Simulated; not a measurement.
BaGaSnH: reading a single point

```
CELL_PARAMETERS angstrom
4.60942 0.00000 0.00000
-2.30471 3.99187 0.00000
0.00000 0.00000 5.35659
ATOMIC_POSITIONS crystal
Ba 0.00000 0.00000 0.00000
Ga 0.66670 0.33330 0.55090
H 0.66670 0.33330 0.87370
Sn 0.33330 0.66670 0.44240
```

The numbers come from plane-wave PAW DFT: PBE, no spin polarisation, 420 eV, 7×7×5 Γ-centred k points, fermi-dirac occupations (width 0.0572 eV). Nothing was relaxed.

- Electronic structure: The gap is 0.21 eV, direct at the points sampled. A semilocal functional usually gives too small a gap.
- Stress: The pressure is 0.0 GPa (compression positive), so with the atoms held at these fractions the cell is close to zero pressure.
- Formation energy: -0.51 eV an atom against the elements' usual phases (free molecules for gases, crystals otherwise, with no correction for O₂ or N₂), so it is bound against them; other compounds may still compete. Relaxing would lower it.
- Contacts: Ga–H at 1.73 Å: least valence density 0.55 e/Å³ and ELF 0.52 there. Sn–Ga at 2.72 Å: least valence density 0.33 e/Å³ and ELF 0.61 there. Ba–H at 2.75 Å: least valence density 0.12 e/Å³ and ELF 0.11 there, a closed-shell (ionic or weak) contact. Both are smooth PAW fields, read partly inside the augmentation spheres.

Origin: a database entry at a rescaled volume. Caveats: no spin-orbit coupling, which can shift this gap by tenths of an eV; the mesh misses a band edge that the path finds.

Timing: the run behind this (4 atoms in its input) took 56 s on one thread (processor not recorded). The program was a development build.
